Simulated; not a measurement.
**ZrO2: F on a O site**

What does F on a O site do to the electrons of ZrO2? The defect is relaxed in a supercell and its densities are compared with the perfect crystal's.

Computed with an electronic-structure code (DFT PBE, scalar-relativistic, plane waves, PAW, unless a step's input says otherwise).

## 1. The structure to begin with

It takes space group P4_2/nmc (No. 137, tetragonal). The conventional cell has a = 3.596 Å, b = 3.596 Å, c = 5.177 Å, α = 90.00°, β = 90.00°, γ = 90.00°. Zr (site symmetry -4m2) has 8 O at 2.08 to 2.37 Å as nearest neighbours. O (site symmetry 2mm) is surrounded by 4 Zr at 2.08 to 2.37 Å.

As a file:

```
Zr O
1.0
     3.59610   -3.59610   -5.17700
     3.59610   -3.59610    5.17700
    -7.19220   -7.19220    0.00000
Zr O
16 32
Cartesian
  0.0000 0.0000 0.0000
  3.5961 -3.5961 0.0000
  0.0000 -10.7883 0.0000
  -3.5961 -7.1922 0.0000
  0.0000 -7.1922 0.0000
  -3.5961 -3.5961 0.0000
  0.0000 -3.5961 0.0000
  3.5961 -7.1922 0.0000
  -1.7980 -8.9902 -2.5885
  -1.7980 -8.9902 2.5885
  -1.7980 -5.3941 -2.5885
  -1.7980 -5.3941 2.5885
  1.7980 -5.3941 2.5885
  1.7980 -5.3941 -2.5885
  1.7980 -1.7980 2.5885
  1.7980 -1.7980 -2.5885
  0.0000 -12.5863 1.0509
  -3.5961 -8.9902 1.0509
  0.0000 -8.9902 1.0509
  -3.5961 -5.3941 1.0509
  0.0000 -5.3941 1.0509
  3.5961 -8.9902 1.0509
  0.0000 -1.7980 1.0509
  3.5961 -5.3941 1.0509
  -3.5961 -8.9902 -1.5376
  -3.5961 -8.9902 3.6394
  0.0000 -8.9902 3.6394
  0.0000 -8.9902 -1.5376
  0.0000 -5.3941 3.6394
  0.0000 -5.3941 -1.5376
  3.5961 -5.3941 -1.5376
  3.5961 -5.3941 3.6394
  -1.7980 -10.7883 -3.6394
  -1.7980 -10.7883 1.5376
  -1.7980 -7.1922 -3.6394
  -1.7980 -7.1922 1.5376
  1.7980 -7.1922 1.5376
  1.7980 -7.1922 -3.6394
  1.7981 -3.5961 1.5376
  1.7981 -3.5961 -3.6394
  -1.7980 -10.7883 -1.0509
  -5.3941 -7.1922 -1.0509
  -1.7980 -7.1922 -1.0509
  1.7980 -10.7883 -1.0509
  -1.7980 -3.5961 -1.0509
  1.7980 -7.1922 -1.0509
  5.3941 -7.1922 -1.0509
  1.7980 -3.5961 -1.0509
```

The runs take a perfect supercell of 48 atoms; the defect goes to fractional position (0.773, 0.977, 0.875).

## 2. The perfect supercell

The input, input.yaml:

```yaml
crystal:
  lattice:
    - [3.5961, -3.5961, -5.177]
    - [3.5961, -3.5961, 5.177]
    - [-7.1922, -7.1922, 0.0]
  atoms:
    - { symbol: Zr, position: [0.0, 0.0, 0.0] }
    - { symbol: Zr, position: [0.5, 0.5, 0.0] }
    - { symbol: Zr, position: [0.75, 0.75, 0.75] }
    - { symbol: Zr, position: [0.25, 0.25, 0.75] }
    - { symbol: Zr, position: [0.5, 0.5, 0.5] }
    - { symbol: Zr, position: [0.0, 0.0, 0.5] }
    - { symbol: Zr, position: [0.25, 0.25, 0.25] }
    - { symbol: Zr, position: [0.75, 0.75, 0.25] }
    - { symbol: Zr, position: [0.75, 0.25, 0.75] }
    - { symbol: Zr, position: [0.25, 0.75, 0.75] }
    - { symbol: Zr, position: [0.5, 0.0, 0.5] }
    - { symbol: Zr, position: [0.0, 0.5, 0.5] }
    - { symbol: Zr, position: [0.25, 0.75, 0.25] }
    - { symbol: Zr, position: [0.75, 0.25, 0.25] }
    - { symbol: Zr, position: [0.0, 0.5, 0.0] }
    - { symbol: Zr, position: [0.5, 0.0, 0.0] }
    - { symbol: O, position: [0.7735, 0.9765, 0.875] }
    - { symbol: O, position: [0.2735, 0.4765, 0.875] }
    - { symbol: O, position: [0.5235, 0.7265, 0.625] }
    - { symbol: O, position: [0.0235, 0.2265, 0.625] }
    - { symbol: O, position: [0.2735, 0.4765, 0.375] }
    - { symbol: O, position: [0.7735, 0.9765, 0.375] }
    - { symbol: O, position: [0.0235, 0.2265, 0.125] }
    - { symbol: O, position: [0.5235, 0.7265, 0.125] }
    - { symbol: O, position: [0.5235, 0.2265, 0.875] }
    - { symbol: O, position: [0.0235, 0.7265, 0.875] }
    - { symbol: O, position: [0.2735, 0.9765, 0.625] }
    - { symbol: O, position: [0.7735, 0.4765, 0.625] }
    - { symbol: O, position: [0.0235, 0.7265, 0.375] }
    - { symbol: O, position: [0.5235, 0.2265, 0.375] }
    - { symbol: O, position: [0.7735, 0.4765, 0.125] }
    - { symbol: O, position: [0.2735, 0.9765, 0.125] }
    - { symbol: O, position: [0.9765, 0.2735, 0.875] }
    - { symbol: O, position: [0.4765, 0.7735, 0.875] }
    - { symbol: O, position: [0.7265, 0.0235, 0.625] }
    - { symbol: O, position: [0.2265, 0.5235, 0.625] }
    - { symbol: O, position: [0.4765, 0.7735, 0.375] }
    - { symbol: O, position: [0.9765, 0.2735, 0.375] }
    - { symbol: O, position: [0.2265, 0.5235, 0.125] }
    - { symbol: O, position: [0.7265, 0.0235, 0.125] }
    - { symbol: O, position: [0.7265, 0.5235, 0.875] }
    - { symbol: O, position: [0.2265, 0.0235, 0.875] }
    - { symbol: O, position: [0.4765, 0.2735, 0.625] }
    - { symbol: O, position: [0.9765, 0.7735, 0.625] }
    - { symbol: O, position: [0.2265, 0.0235, 0.375] }
    - { symbol: O, position: [0.7265, 0.5235, 0.375] }
    - { symbol: O, position: [0.9765, 0.7735, 0.125] }
    - { symbol: O, position: [0.4765, 0.2735, 0.125] }
basis:
  ecutwfc: 420
  fft_grid_basis: typed
kpoints:
  mp_grid: { grid: [2, 2, 1] }
hamiltonian:
  xc: pbe
  pseudopotentials: { kind: paw }
scf:
  occupations: { method: gaussian, width: 0.05 }
output:
  forces: true
  stress: false
  eigenvalues: true
  bader: false
  write_density: true
  volumetric_format: npy
```

On the command line:

```bash
$ dft run input.yaml --threads 4 --pin off --max-ram 10240MiB --backend cpu --events-out ev --progress --plain --runs-dir out
```

Log, cut to the lines that bear on the results:

```text
Warning: RAYON_NUM_THREADS=4 ignored (pool sized by the plan → 4); use --threads N
[...]
Pseudopotentials: kind: paw
Pseudopotential: Zr, paw, valence charge 12, recommended cutoff 420 eV (normal), Zr.paw
Pseudopotential: O, paw, valence charge 6, recommended cutoff 420 eV (normal), O.paw
Functional definition: PBE
[...]
Crystal: 48 atoms, lattice volume = 535.589 Å³
Basis set: ecut = 420 eV, 10397 PW (Γ), exchange–correlation on 100×100×144 points (8 copies of the dense FFT grid, shifted against one another)
Bands: 240, of which v1, the nominal top of the filled ones, is band 192 counted from 1 (191 counted from 0)
Symmetry: 64 space group operations
[...]
SCF iter   6: F=-85182.297639 eV  HF=-85182.297639 eV  |F-HF|=6.27e-8  |Δ(HF+E_count)|=   5.01e-7  Δρ=6.40e-6  dr2=7.74e-8  ethr=2.60e-11  ⟨swp⟩=8.0  Hψ=2547  notcnv=0
[...]
SCF converged after 6 iterations
Free energy (F): -85182.297639 eV
[...]
E sigma→0 (E₀):  -85182.297639 eV
Fermi energy:    13.322618 eV
[...]
--- Forces (eV/Å), atoms counted from 1 ---
  atom   1  Zr    -0.00000000    -0.00000000     0.00000000
  atom   2  Zr    -0.00000000     0.00000000    -0.00000000
  atom   3  Zr    -0.00000000     0.00000000     0.00000000
  atom   4  Zr    -0.00000000    -0.00000000     0.00000000
  atom   5  Zr    -0.00000000    -0.00000000    -0.00000000
  atom   6  Zr    -0.00000000    -0.00000000    -0.00000000
  atom   7  Zr    -0.00000000    -0.00000000    -0.00000000
  atom   8  Zr    -0.00000000    -0.00000000     0.00000000
[...]
--- Band table (eV) ---
[...]
```

It took 10 s on 4 threads of Arm Neoverse N1, shared host; peak memory 2 GiB.

## 3. Relaxing the defect cell


input.yaml: that of step 2 with these lines changed.

```diff
@@ -6,5 +6,5 @@
   atoms:
-    - { symbol: Zr, position: [0.0, 0.0, 0.0] }
+    - { symbol: Zr, position: [-0.0023935648, -0.0048291182, 0.0023855559], spin: 0.5 }
     - { symbol: Zr, position: [0.5, 0.5, 0.0] }
-    - { symbol: Zr, position: [0.75, 0.75, 0.75] }
+    - { symbol: Zr, position: [0.7558900088, 0.7498161967, 0.7545468699], spin: 0.5 }
     - { symbol: Zr, position: [0.25, 0.25, 0.75] }
@@ -14,3 +14,3 @@
     - { symbol: Zr, position: [0.75, 0.75, 0.25] }
-    - { symbol: Zr, position: [0.75, 0.25, 0.75] }
+    - { symbol: Zr, position: [0.7463794113, 0.2420416163, 0.7532702234], spin: 0.5 }
     - { symbol: Zr, position: [0.25, 0.75, 0.75] }
@@ -21,4 +21,4 @@
     - { symbol: Zr, position: [0.0, 0.5, 0.0] }
-    - { symbol: Zr, position: [0.5, 0.0, 0.0] }
-    - { symbol: O, position: [0.7735, 0.9765, 0.875] }
+    - { symbol: Zr, position: [0.5014841871, -0.0049350214, -0.0045155095], spin: 0.5 }
+    - { symbol: F, position: [0.7822704243, 0.9799384567, 0.8823743389], spin: 0.5 }
     - { symbol: O, position: [0.2735, 0.4765, 0.875] }
@@ -30,4 +30,4 @@
     - { symbol: O, position: [0.5235, 0.7265, 0.125] }
-    - { symbol: O, position: [0.5235, 0.2265, 0.875] }
-    - { symbol: O, position: [0.0235, 0.7265, 0.875] }
+    - { symbol: O, position: [0.5239554125, 0.2199104141, 0.8737199166] }
+    - { symbol: O, position: [0.0115123893, 0.7291118618, 0.8739293392] }
     - { symbol: O, position: [0.2735, 0.9765, 0.625] }
@@ -38,5 +38,5 @@
     - { symbol: O, position: [0.2735, 0.9765, 0.125] }
-    - { symbol: O, position: [0.9765, 0.2735, 0.875] }
-    - { symbol: O, position: [0.4765, 0.7735, 0.875] }
-    - { symbol: O, position: [0.7265, 0.0235, 0.625] }
+    - { symbol: O, position: [0.9814254074, 0.2727052036, 0.872744351] }
+    - { symbol: O, position: [0.4722872154, 0.76991311, 0.8723180323] }
+    - { symbol: O, position: [0.7189711346, 0.0249276931, 0.6258976307] }
     - { symbol: O, position: [0.2265, 0.5235, 0.625] }
@@ -45,3 +45,3 @@
     - { symbol: O, position: [0.2265, 0.5235, 0.125] }
-    - { symbol: O, position: [0.7265, 0.0235, 0.125] }
+    - { symbol: O, position: [0.7241092755, 0.0260539403, 0.1225216249] }
     - { symbol: O, position: [0.7265, 0.5235, 0.875] }
@@ -54,2 +54,4 @@
     - { symbol: O, position: [0.4765, 0.2735, 0.125] }
+magnetization:
+  spin_polarized: true
 basis:
@@ -67,5 +69,10 @@
   stress: false
-  eigenvalues: true
+  eigenvalues: false
   bader: false
-  write_density: true
+  write_density: false
   volumetric_format: npy
+  populations: true
+relax:
+  adjacent_minimum: "off"
+  max_steps: 30
+  f_tol: 0.05
```

On the command line:

```bash
$ dft run input.yaml --threads 4 --pin off --max-ram 10240MiB --backend cpu --events-out ev --progress --plain --runs-dir out
```

Log:

```text
settings of this run that can trade accuracy for cost: output.eigenvalues: false. Do not mix this run's numbers with those of runs without the same settings; the input reference describes each key
Warning: RAYON_NUM_THREADS=4 ignored (pool sized by the plan → 4); use --threads N
Engine: dft, aarch64-unknown-linux-gnu
Pseudopotentials: kind: paw
Pseudopotential: Zr, paw, valence charge 12, recommended cutoff 420 eV (normal), Zr.paw
Pseudopotential: F, paw, valence charge 7, recommended cutoff 420 eV (normal), F.paw
Pseudopotential: O, paw, valence charge 6, recommended cutoff 420 eV (normal), O.paw
Functional definition: PBE
  parameter kappa = 0.804
  parameter beta = 0.06672455060314922
  exchange = pbe_x(kappa = kappa, mu = beta*pi^2/3)
  correlation = pbe_c(beta = beta)
Crystal: 48 atoms, lattice volume = 535.589 Å³
Basis set: ecut = 420 eV, 10397 PW (Γ), exchange–correlation on 100×100×144 points (8 copies of the dense FFT grid, shifted against one another)
Bands: 242, of which v1, the nominal top of the filled ones, is band 193 counted from 1 (192 counted from 0)
Symmetry: 1 space group operations
Space group: P1 (ITA 1), of the structure as read, at distance tolerance 8.1e-5 Å
Magnetic group: BNS 1.1 (UNI 1), of the structure as read, at distance tolerance 8.1e-5 Å
k-points: 4
Non-local potential: Zr, projectors of the file, l = 0: 3, l = 1: 2, l = 2: 2, l = 3: 2
Non-local potential: F, projectors of the file, l = 0: 2, l = 1: 2, l = 2: 1
Non-local potential: O, projectors of the file, l = 0: 2, l = 1: 2, l = 2: 1
PAW form: soft (Blöchl's): semilocal exchange-correlation on the pseudo side does not see the compensation charge
PAW one-centre angular grid: Zr, 590 points (default); XC on 64 Gauss nodes
PAW one-centre angular grid: F, 110 points (default); XC on 64 Gauss nodes
PAW one-centre angular grid: O, 110 points (default); XC on 64 Gauss nodes
Initial density: superposition of atomic densities (chi_scale 0.1, normalization cell, long waves kept (reshape's long-wave potential 0.28 eV rms))
Starting moments: Σ|m| = 2.5 μB on 5 of 48 sites
Initial wavefunctions: pseudopotential atomic-orbital guess
Functional: x = pbe(κ = 0.804, μ = 0.2195149727645171), c = pbe(β = 0.06672455060314922)
SCF iter   1: F=—  HF=-85430.072562 eV  |F-HF|=—  |Δ(HF+E_count)|=         —  Δρ=4.89e-2 (↑4.89e-2 ↓4.00e-2)  dr2=5.26e1  dr2_m=3.52e-1  M=0.358 μB ∫|m|=0.726 μB  β_m=0.30  ethr=3.10e-3  ⟨swp⟩=5.2  Hψ=7218  notcnv=0  defer=70
Mixer restart at iter 1: flushing history
preconditioner: auto → Kerker (q_TF=auto, 2.582 Å⁻¹)  [metal: Δε(μ)=0.021 eV  Ē_g=11.544 eV  σ=0.050 eV  W_gap=0.23  n_scr=144 (ndim 8)  ℏωp=25.7 eV  f_vac=0.000  D(μ)=17.44/eV (n_scr^D=122)]
spin=Collinear: Kerker preconditioning applied to the charge; magnetization (m = ρ↑ − ρ↓) channel mixes plain (no charge-response kernel on spin).
SCF iter   2: F=—  HF=-85423.757363 eV  |F-HF|=—  |Δ(HF+E_count)|=    6.32e0  Δρ=2.72e-2 (↑2.72e-2 ↓2.28e-2)  dr2=2.25e1  dr2_m=2.01e-1  M=0.368 μB ∫|m|=0.671 μB  β_m=0.46  ethr=3.10e-3  ⟨swp⟩=2.0  Hψ=3398  notcnv=0  defer=257
SCF iter   3: F=—  HF=-85421.192366 eV  |F-HF|=—  |Δ(HF+E_count)|=    2.56e0  Δρ=1.22e-2 (↑1.22e-2 ↓1.19e-2)  dr2=8.01e0  dr2_m=2.98e-2  M=0.372 μB ∫|m|=0.537 μB  β_m=0.68  ethr=3.10e-3  ⟨swp⟩=2.1  Hψ=3395  notcnv=0  defer=263
SCF iter   4: F=—  HF=-85420.237320 eV  |F-HF|=—  |Δ(HF+E_count)|=   9.55e-1  Δρ=4.15e-3 (↑4.15e-3 ↓4.03e-3)  dr2=1.05e0  dr2_m=5.60e-3  M=0.113 μB ∫|m|=0.183 μB  β_m=0.84  ethr=2.08e-3  ⟨swp⟩=3.8  Hψ=3053  notcnv=0  defer=271
SCF iter   5: F=—  HF=-85420.240512 eV  |F-HF|=—  |Δ(HF+E_count)|=   3.19e-3  Δρ=3.16e-3 (↑3.02e-3 ↓3.16e-3)  dr2=3.22e-1  dr2_m=1.49e-4  M=-0.003 μB ∫|m|=0.043 μB  β_m=0.76  ethr=2.74e-4  ⟨swp⟩=3.0  Hψ=3773  notcnv=0  defer=290
SCF iter   6: F=—  HF=-85420.206839 eV  |F-HF|=—  |Δ(HF+E_count)|=   3.37e-2  Δρ=1.01e-3 (↑1.01e-3 ↓9.38e-4)  dr2=8.24e-2  dr2_m=1.40e-4  M=-0.012 μB ∫|m|=0.027 μB  β_m=0.88  ethr=8.36e-5  ⟨swp⟩=2.0  Hψ=3122  notcnv=0  defer=290
[... 114 lines left out ...]
    - { symbol: O, position: [0.5208876220247487, 0.7243061917549123, 0.6198672141037262] }
    - { symbol: O, position: [0.02067205724944156, 0.22679177117229732, 0.628154337264359] }
    - { symbol: O, position: [0.27017877738216145, 0.4790984725810996, 0.3751188566357924] }
    - { symbol: O, position: [0.7719621308910921, 0.9772773417359432, 0.37511853305791465] }
    - { symbol: O, position: [0.025146514224109476, 0.2285534165123071, 0.13033456038065613] }
    - { symbol: O, position: [0.5226455373391731, 0.728860702641941, 0.12205755085156961] }
    - { symbol: O, position: [0.5341673731960196, 0.2151573781621214, 0.8749755164039164] }
    - { symbol: O, position: [0.024707906194286977, 0.724704171231867, 0.8751618844738434] }
    - { symbol: O, position: [0.2753350366899074, 0.978266152079875, 0.6291479470072249] }
    - { symbol: O, position: [0.7731002504592608, 0.48237011525403695, 0.6217688146551175] }
    - { symbol: O, position: [0.021016834477674107, 0.7284699046250882, 0.3752002517013178] }
    - { symbol: O, position: [0.5225997149301337, 0.22695972127287944, 0.3750934733586183] }
    - { symbol: O, position: [0.7710767590268084, 0.4740553258634686, 0.12096866885790614] }
    - { symbol: O, position: [0.26690506776239087, 0.9761811393625816, 0.12825554512805784] }
    - { symbol: O, position: [0.9697428902434353, 0.2648494411943311, 0.8800674974242012] }
    - { symbol: O, position: [0.48437457866338873, 0.7794957486151651, 0.8701906066426608] }
    - { symbol: O, position: [0.7229061915098915, 0.020150748833050847, 0.6318407651398348] }
    - { symbol: O, position: [0.22475364137223858, 0.5228601476244521, 0.6259675163504502] }
    - { symbol: O, position: [0.4745238726727494, 0.7762056413066711, 0.3725078894149462] }
    - { symbol: O, position: [0.9730330126342375, 0.27474543862797646, 0.3777499409474968] }
    - { symbol: O, position: [0.22656869189236034, 0.5247134226609409, 0.12424461471695725] }
    - { symbol: O, position: [0.7293802104453453, 0.026676670505006272, 0.11821939263696454] }
    - { symbol: O, position: [0.7245084109796267, 0.5209945899945008, 0.8705769815347747] }
    - { symbol: O, position: [0.2283163021862504, 0.02475893040622948, 0.8795005084315763] }
    - { symbol: O, position: [0.4782056145354598, 0.2772549601499293, 0.6251105417487434] }
    - { symbol: O, position: [0.9783885583801952, 0.7749245306617052, 0.6243365278101598] }
    - { symbol: O, position: [0.22569808609248265, 0.026106912658046433, 0.37889016759934036] }
    - { symbol: O, position: [0.7233894768174775, 0.523837042147422, 0.3713184843222784] }
    - { symbol: O, position: [0.97448520327135, 0.7711274715198153, 0.1260917003225187] }
    - { symbol: O, position: [0.4720738049026423, 0.2711515307634066, 0.12500676872986916] }
--- Löwdin populations: 48 sites ---
  site symbol       q [e]    m [muB]
     0     Zr     10.5674    -0.0000
     1     Zr     10.5651    -0.0000
     2     Zr     10.5679    -0.0000
     3     Zr     10.5654    -0.0000
     4     Zr     10.5798    -0.0000
     5     Zr     10.5749    -0.0000
     6     Zr     10.5805    -0.0000
     7     Zr     10.5757    -0.0000
     8     Zr     10.5758    -0.0000
     9     Zr     10.5695    -0.0000
    10     Zr     10.5672    -0.0000
    11     Zr     10.5788    -0.0000
    12     Zr     10.5790    -0.0000
    13     Zr     10.5675    -0.0000
    14     Zr     10.5697    -0.0000
    15     Zr     10.5758    -0.0000
    16      F      7.4309     0.0000
    17      O      6.6782     0.0000
    18      O      6.6541     0.0000
    19      O      6.6740     0.0000
    20      O      6.6570     0.0000
    21      O      6.6755     0.0000
    22      O      6.6541     0.0000
    23      O      6.6737     0.0000
    24      O      6.6858     0.0000
    25      O      6.6861     0.0000
    26      O      6.6729     0.0000
    27      O      6.6467     0.0000
    28      O      6.6627    -0.0000
    29      O      6.6774     0.0000
    30      O      6.6728     0.0000
    31      O      6.6466     0.0000
    32      O      6.6895     0.0000
    33      O      6.6898     0.0000
    34      O      6.6917     0.0000
    35      O      6.6719     0.0000
    36      O      6.6743     0.0000
    37      O      6.6742     0.0000
    38      O      6.6718     0.0000
    39      O      6.6916     0.0000
    40      O      6.6677     0.0000
    41      O      6.6678     0.0000
    42      O      6.6716     0.0000
    43      O      6.6693     0.0000
    44      O      6.6703     0.0000
    45      O      6.6701     0.0000
    46      O      6.6693     0.0000
    47      O      6.6717     0.0000
  spilling = 0.004100 (of n_electrons = 385.000000)
settings of this run that can trade accuracy for cost: output.eigenvalues: false. Do not mix this run's numbers with those of runs without the same settings; the input reference describes each key
```

Wall time 5.1 min (4 threads of Arm Neoverse N1, shared host); peak memory 2.9 GiB.

```
step  energy from step 1 (eV)  largest force component (eV/Å)
   1                    0.000                           4.219
   2                   -1.105                           1.134
   3                   -1.405                           0.156
   4                   -1.415                           0.039
```

(Part 1 of 4 ends here.)
